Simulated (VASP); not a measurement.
The system is TlF.

```
Tl F
1.0
    -2.02256    2.02256    2.86563
     2.02256   -2.02256    2.86563
     2.02256    2.02256   -2.86563
Tl F
1 1
Direct
  0.00000 0.00000 0.00000
  0.50000 0.50000 0.00000
```

```yaml
Program: VASP 6.6.1
Task: relaxation of cell and atoms
Functional: PBEsol
Potentials_or_basis: VASP PAW PBE potentials, release 64 (Tl_d, F)
Cutoff: 600 eV
k_mesh: 10 × 10 × 10
Occupations: gaussian, width 0.02 eV
Spin: no spin polarisation
```

At the start: pressure -3.3 GPa; volume 23.45 Å³/atom.

Question: How do energy, volume and symmetry change on relaxing?

Answer: Over 5 steps the energy falls by 27.7 meV/atom and the volume is 21.00 Å³/atom (-10.4 %); space group Fm-3m (No. 225, to 0.05 Å).

Step by step:
```
step  energy change (eV)  largest force (eV/Å)  pressure (GPa)  volume (Å³)
   1              0.0000                0.0000           -3.25        46.89
   2             -0.0474                0.0000           -1.44        43.73
   3             -0.0554                0.0000           -0.03        42.03
   4             -0.0554                0.0000            0.08        41.94
   5             -0.0554                0.0000            0.00        42.01
```

Final structure:
```
CELL_PARAMETERS angstrom
-1.95034 1.95034 2.76103
1.95034 -1.95034 2.76103
1.95034 1.95034 -2.76103
ATOMIC_POSITIONS crystal
Tl 0.00000 0.00000 0.00000
F 0.50000 0.50000 0.00000
```

Caveat: the PAW data sets were made with another functional, which shifts forces and pressure a little.

The PBEsol cell relaxation behind this (2 atoms in its input) took 1.8 min of wall time on one MPI rank of Intel Xeon Platinum 8488C (Sapphire Rapids). The command was `mpirun -np 1 vasp_std > vasp.out`. The host was shared, so the time is rough.
